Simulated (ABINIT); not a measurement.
Crystal: Cd2SeS.

```xyz
4
Lattice="4.2977 0.0000 0.0000 -2.1488 3.7219 0.0000 0.0000 0.0000 7.0079" Properties=species:S:1:pos:R:3 pbc="T T T"
Cd    0.0000    2.4813    0.0676
Cd    0.0000    0.0000    3.4354
Se    0.0000    2.4813    4.3851
S     0.0000    0.0000    0.8576
```

The cell comes from a database or a generator and needn't be the stable form of this composition.

| Property | Result |
| --- | --- |
| Program | ABINIT 10.8.3 (patched build) |
| Task | single point |
| Functional | PBEsol |
| Potentials or basis | JTH PAW PBE v2.0 |
| Cutoff | 599 eV |
| k mesh | 7 × 7 × 4 |
| Occupations | fermi-dirac, width 0.05 eV |
| Spin | no spin polarisation |

On this cell: pressure -2.9 GPa; largest force 0.034 eV/Å; band gap on the k mesh 0.55 eV, direct.

The same run follows on a disturbed copy (atoms moved at random, drawn with an rms of 0.05 Å):

```
Cd Se S
1.0
     4.29765    0.00000    0.00000
    -2.14883    3.72188    0.00000
     0.00000    0.00000    7.00787
Cd Se S
2 1 1
Direct
  0.32589 0.66516 0.01239
  0.99756 0.00265 0.49591
  0.34341 0.66338 0.62425
  0.00780 0.99510 0.12121
```

Problem. What does the disturbed cell give?

Solution. The energy moves by +7.2 meV/atom; pressure -2.8 GPa; largest force 0.416 eV/Å; band gap on the k mesh 0.55 eV, direct.

Forces on the atoms (eV/Å):
```
Cd   0.284 -0.077 -0.059
Cd   0.307 -0.080 -0.268
Se  -0.306  0.073  0.159
S   -0.285  0.085  0.168
```

Stress tensor (GPa, compression positive):
```
-2.48  0.14 -0.53
 0.14 -2.42  0.14
-0.53  0.14 -3.36
```

Caveats: the PAW data sets were made with another functional, which shifts forces and pressure a little.

Cost: of two timed runs behind this (PBEsol single point; inputs of 4 atoms), the shorter took 51 s of wall time and the longer 2.5 min, on 4 MPI ranks of Intel Xeon Platinum 8488C (Sapphire Rapids). Launch command: `mpirun --bind-to none -np 4 abinit run.abi > log 2>&1`. The hosts were shared, so the times are rough.
